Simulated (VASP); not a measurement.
# FeO: an input that fails (relaxed cell and band gap)

FeO, Fm-3m (no. 225), 2 atoms in the cell.

INCAR:
```
PREC = Accurate
ENCUT = 600
EDIFF = 1E-7
ISMEAR = 0
SIGMA = 0.02
LREAL = F
LASPH = T
GGA_COMPAT = F
ALGO = Normal
NELM = 80
ISIF = 3
LWAVE = F
LCHARG = F
ISPIN = 2
MAGMOM = 3 0
LORBIT = 11
LMAXMIX = 4
GGA = LIBXC
IBRION = 2
EDIFFG = -0.005
NSW = 20
KPAR = 2
```

KPOINTS:
```
k-points
0
Gamma
  8 8 8
```

POSCAR:
```
FeO
1.0
    0.0000000000      2.1554000000      2.1554000000
    2.1554000000      0.0000000000      2.1554000000
    2.1554000000      2.1554000000      0.0000000000
Fe O
1 1
Direct
    0.0000000000      0.0000000000      0.0000000000
    0.5000000000      0.5000000000      0.5000000000
```

Commands:
```
cat potpaw_PBE.64/Fe/POTCAR potpaw_PBE.64/O/POTCAR > POTCAR
mpirun -np 2 vasp_std > vasp.out
```

VASP stops with:
```
XC_FOCK_READER: Libxc is attempted to be used, but neither LIBXC1 nor LIBXC2 is specified. ---->  I REFUSE TO CONTINUE WITH THIS SICK JOB ... BYE!!! <----
```

Cause: library asked for but no functional named.

The VASP run behind this (2 atoms in its input) lasted 1.6 s of wall time on 2 MPI ranks of Intel Xeon Platinum 8375C (Ice Lake). The host was shared, so the time is rough.
